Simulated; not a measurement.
# In2Se3: how settings move the results

Aim, for In2Se3: sweep the k-point mesh.

Computed with an electronic-structure code (DFT r2SCAN, scalar-relativistic, plane waves, PAW, unless a step's input says otherwise).

1 further run of the same task is left out (set aside as unsound or not needed). Runs told in other sessions of the task aren't counted.

## Step 1: The system as given

Symmetry: P-1, No. 2, triclinic system. The conventional cell has a = 3.975 Å, b = 3.976 Å, c = 9.864 Å, α = 89.81°, β = 89.90°, γ = 60.03°. In (site symmetry 1) has 6 Se at 2.65 to 2.96 Å in its first shell of neighbours. Se (site symmetry -1) has 6 In at 2.96 Å in its first shell of neighbours. Around Se (site symmetry 1) lie 3 In at 2.65 Å.

Cell or atoms stand a little off a more symmetric structure (P-3m1 at a tolerance of 0.3 Å), so results at this geometry aren't those of that ideal crystal.

Coordinates:

```cif
data_structure
_symmetry_space_group_name_H-M 'P 1'
_symmetry_Int_Tables_number 1
_cell_length_a 3.9754
_cell_length_b 3.9757
_cell_length_c 9.8641
_cell_angle_alpha 89.810
_cell_angle_beta 89.905
_cell_angle_gamma 60.029
_cell_volume 135.05
loop_
_atom_site_label
_atom_site_type_symbol
_atom_site_fract_x
_atom_site_fract_y
_atom_site_fract_z
_atom_site_occupancy
In1 In 0.33315 0.33417 0.81037 1
In2 In 0.66685 0.66583 0.18963 1
Se1 Se 0.00000 0.00000 0.00000 1
Se2 Se 0.33344 0.33118 0.32365 1
Se3 Se 0.66656 0.66882 0.67635 1
```

Source of the structure: the Materials Project (structure only). It is taken as it stands there.

## Step 2: The base run, which the others are set against

input.yaml

```yaml
crystal:
  lattice:
    - [3.9754087609, 0.0, 0.0]
    - [1.986098734, 3.4440312671, 0.0]
    - [0.0164400351, 0.028333768, 9.864078364]
  atoms:
    - { symbol: In, position: [0.33315194, 0.33416877, 0.8103707] }
    - { symbol: In, position: [0.66684806, 0.66583123, 0.1896293] }
    - { symbol: Se, position: [0.0, 0.0, 0.0] }
    - { symbol: Se, position: [0.3334388, 0.33118431, 0.32365472] }
    - { symbol: Se, position: [0.6665612, 0.66881569, 0.67634528] }
basis:
  ecutwfc: 500
kpoints:
  mp_grid: { grid: [10, 10, 4] }
hamiltonian:
  xc: r2scan
scf:
  occupations: { method: gaussian, width: 0.02 }
output:
  forces: true
  stress: true
  eigenvalues: true
  populations: true
  write_density: true
  write_potential: true
  elf: true
  volumetric_format: npy
```

Its results, from an earlier run: -5532.2588 eV/atom at zero smearing, pressure -0.06 GPa, largest force 0.020 eV/Å, gap on the mesh 0.54 eV, in 7 SCF cycles and 88 s.

## Step 3: K-point mesh: 1×1×1

input.yaml

```yaml
crystal:
  lattice:
    - [3.9754087609, 0.0, 0.0]
    - [1.986098734, 3.4440312671, 0.0]
    - [0.0164400351, 0.028333768, 9.864078364]
  atoms:
    - { symbol: In, position: [0.33315194, 0.33416877, 0.8103707] }
    - { symbol: In, position: [0.66684806, 0.66583123, 0.1896293] }
    - { symbol: Se, position: [0.0, 0.0, 0.0] }
    - { symbol: Se, position: [0.3334388, 0.33118431, 0.32365472] }
    - { symbol: Se, position: [0.6665612, 0.66881569, 0.67634528] }
basis:
  ecutwfc: 500
kpoints:
  mp_grid: { grid: [1, 1, 1] }
hamiltonian:
  xc: r2scan
scf:
  occupations: { method: gaussian, width: 0.02 }
output:
  forces: true
  stress: true
  eigenvalues: true
```

Launch:

```sh
$ dft run input.yaml --threads 1 --pin off --max-ram 2560MiB --backend cpu --events-out ev --progress --plain --runs-dir out
```

## Step 4: K-point mesh set to 2×2×1

input.yaml, as its differences from that of step 3:

```diff
@@ -14,3 +14,3 @@
 kpoints:
-  mp_grid: { grid: [1, 1, 1] }
+  mp_grid: { grid: [2, 2, 1] }
 hamiltonian:
```

## Step 5: K-point mesh: 4×4×1

input.yaml, as its differences from that of step 4:

```diff
@@ -14,3 +14,3 @@
 kpoints:
-  mp_grid: { grid: [2, 2, 1] }
+  mp_grid: { grid: [4, 4, 1] }
 hamiltonian:
```

## Step 6: K-point mesh set to 4×4×2

input.yaml, as its differences from that of step 5:

```diff
@@ -14,3 +14,3 @@
 kpoints:
-  mp_grid: { grid: [4, 4, 1] }
+  mp_grid: { grid: [4, 4, 2] }
 hamiltonian:
```

## Step 7: K-point mesh set to 6×6×2

input.yaml, as its differences from that of step 6:

```diff
@@ -14,3 +14,3 @@
 kpoints:
-  mp_grid: { grid: [4, 4, 2] }
+  mp_grid: { grid: [6, 6, 2] }
 hamiltonian:
```

## Step 8: K-point mesh set to 8×8×4

input.yaml, as its differences from that of step 7:

```diff
@@ -14,3 +14,3 @@
 kpoints:
-  mp_grid: { grid: [6, 6, 2] }
+  mp_grid: { grid: [8, 8, 4] }
 hamiltonian:
```

## Step 9: K-point mesh: 12×12×4

input.yaml, as its differences from that of step 8:

```diff
@@ -14,3 +14,3 @@
 kpoints:
-  mp_grid: { grid: [8, 8, 4] }
+  mp_grid: { grid: [12, 12, 4] }
 hamiltonian:
@@ -23 +23,5 @@
   eigenvalues: true
+  write_density: true
+  write_potential: true
+  elf: true
+  volumetric_format: npy
```

## Step 10: K-point mesh set to 14×14×6

input.yaml, as its differences from that of step 9:

```diff
@@ -14,3 +14,3 @@
 kpoints:
-  mp_grid: { grid: [12, 12, 4] }
+  mp_grid: { grid: [14, 14, 6] }
 hamiltonian:
```

(Steps that only read results are left out.)

What results come out of these runs, taken together?

As calculated:

| quantity | value |
| --- | --- |
| k-point mesh: within 10 and 1 meV/atom of 14×14×6 from | 6×6×2; 8×8×4 |

**Reading.** For the k-point mesh, the energy stays within 1 meV/atom of the reference from 8×8×4 on, at about 0.2 of the reference's time. The reference is only the best run made, not a proven limit. A mesh shows the true gap only if it holds both band edges, so the gap need not fall steadily as the mesh grows. The energy moves one way along this series. Forces stay within 0.01 eV/Å of the reference from 6×6×2 on.

Spin-orbit coupling is left out, though the cell holds In; it can move the gap.

Run times: 9 of the runs behind this (r2SCAN single point; inputs of 5 atoms) needed 3.4 s to 3.8 min of wall time each (median 16 s), on one thread of Intel Xeon 6975P-C (Granite Rapids) or virtual AMD Turin (Zen 5). The hosts were shared with other jobs. The program was a development build.
